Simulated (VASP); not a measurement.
The system is PdS.

```
Pd S
1.0
     6.42870    0.00000    0.00000
     0.00000    6.42870    0.00000
     0.00000    0.00000    6.60820
Pd S
8 8
Direct
  0.47500 0.25000 0.00000
  0.75000 0.47500 0.50000
  0.52500 0.75000 0.00000
  0.25000 0.52500 0.50000
  0.00000 0.00000 0.25000
  0.00000 0.00000 0.75000
  0.00000 0.50000 0.00000
  0.50000 0.00000 0.50000
  0.20000 0.32000 0.22000
  0.68000 0.20000 0.72000
  0.80000 0.68000 0.22000
  0.32000 0.80000 0.72000
  0.80000 0.68000 0.78000
  0.32000 0.80000 0.28000
  0.20000 0.32000 0.78000
  0.68000 0.20000 0.28000
```

```yaml
Program: VASP 6.6.1
Task: relaxation of cell and atoms
Functional: PBE
Potentials_or_basis: VASP PAW PBE potentials, release 64 (Pd, S)
Cutoff: 300 eV
k_mesh: 3 × 3 × 3
Occupations: methfessel-paxton, width 0.1 eV
Spin: no spin polarisation
```

At the start: pressure 5.8 GPa; volume 17.07 Å³/atom.

How do energy, volume and symmetry change on relaxing?

Over 13 steps the energy falls by 55.7 meV/atom and the volume is 17.59 Å³/atom (+3.0 %); space group P4_2/m (No. 84, to 0.05 Å).

Step by step:
| step | energy change (eV) | largest force (eV/Å) | pressure (GPa) | volume (Å³) |
| --- | --- | --- | --- | --- |
| 1 | 0.0000 | 1.6314 | 5.79 | 273.10 |
| 2 | -0.4835 | 0.2539 | -6.09 | 298.15 |
| 3 | -0.6659 | 0.5999 | -2.64 | 288.99 |
| 4 | -0.8534 | 0.1347 | -0.12 | 281.84 |
| 5 | -0.8543 | 0.1258 | 0.09 | 281.32 |
| 6 | -0.8794 | 0.0620 | 0.13 | 281.10 |
| 7 | -0.8888 | 0.0964 | 0.21 | 280.85 |
| 8 | -0.8904 | 0.0386 | -0.21 | 281.88 |
| 9 | -0.8904 | 0.0460 | -0.16 | 281.74 |
| 10 | -0.8910 | 0.0311 | 0.04 | 281.35 |
| 11 | -0.8910 | 0.0293 | 0.03 | 281.38 |
| 12 | -0.8914 | 0.0183 | 0.03 | 281.40 |
| 13 | -0.8916 | 0.0048 | 0.02 | 281.42 |

Final structure:
```
Pd S
1.0
     6.50100    0.00000    0.00000
     0.00000    6.50100    0.00000
     0.00000    0.00000    6.65889
Pd S
8 8
Cartesian
  3.0525 1.6711 0.0000
  4.8299 3.0525 3.3294
  3.4485 4.8299 0.0000
  1.6711 3.4485 3.3294
  0.0000 0.0000 1.6647
  0.0000 0.0000 4.9942
  0.0000 3.2505 0.0000
  3.2505 0.0000 3.3294
  1.2568 1.9978 1.5170
  4.5031 1.2568 4.8464
  5.2442 4.5031 1.5170
  1.9978 5.2442 4.8464
  5.2442 4.5031 5.1419
  1.9978 5.2442 1.8125
  1.2568 1.9978 5.1419
  4.5031 1.2568 1.8125
```

Caveat: the cutoff is under 1.25 times the usual one of these potentials, so pressure, stress and relaxed cells hold a basis-set (Pulay) error.

Time and hardware: the PBE cell relaxation behind this (16 atoms in its input) took 53 s of wall time on 8 MPI ranks of Intel Xeon Platinum 8559C (Emerald Rapids). The command was `mpirun -np 8 vasp_std > vasp.out`. The host was shared with other jobs.
